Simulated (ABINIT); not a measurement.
Crystal: CuO.

```
Cu O
1.0
     2.87950    0.00000    0.00000
     0.03907    2.87928    0.00000
     0.01750    0.01724    5.17634
Cu O
2 2
Direct
  0.00000 0.50000 0.00000
  0.50000 0.00000 0.50000
  0.99842 0.00167 0.74989
  0.00158 0.99833 0.25011
```

The cell comes from a database or a generator and needn't be the stable form of this composition.

- Program: ABINIT 10.8.3 (patched build)
- Task: relaxation of cell and atoms
- Functional: PBEsol
- Potentials or basis: JTH PAW PBE v2.0
- Cutoff: 707 eV
- k mesh: 4 × 4 × 2
- Occupations: fermi-dirac, width 0.05 eV
- Spin: no spin polarisation

At the start: pressure -1.4 GPa; volume 10.73 Å³/atom.

**Question.** Where does the relaxation end?

**Answer.** Over 6 steps the energy falls by 4.1 meV/atom and the volume is 10.74 Å³/atom (+0.1 %); space group Cccm (No. 66, to 0.05 Å).

Step by step:
```csv
step,energy change (eV),largest force (eV/Å),pressure (GPa),volume (Å³)
1,0.0000,0.0128,-1.38,42.92
2,-0.0056,0.0114,-0.41,42.73
3,-0.0127,0.0059,1.32,42.49
4,-0.0146,0.0052,1.24,42.58
5,-0.0164,0.0061,0.35,42.89
6,-0.0165,0.0056,0.05,42.97
```

Final structure:
```xyz
4
Lattice="2.9154 -0.0049 -0.0009 0.0347 2.9147 -0.0006 0.0161 0.0163 5.0562" Properties=species:S:1:pos:R:3 pbc="T T T"
Cu    0.0173    1.4574   -0.0003
Cu    1.4657    0.0057    2.5276
O     2.9234    0.0116    3.7913
O     0.0426    2.9146    1.2634
```

Caveat: the k mesh is coarse (spacing up to 0.61 Å⁻¹), so the values aren't converged; the PAW data sets were made with another functional, which shifts forces and pressure a little; the run has no spin polarisation.

Run time: the PBEsol cell relaxation behind this (4 atoms in its input) took 6 min of wall time on one thread of Arm Neoverse V2. Launch command: `abinit run.abi > log 2>&1`. The host was shared with other jobs, which can slow a run.
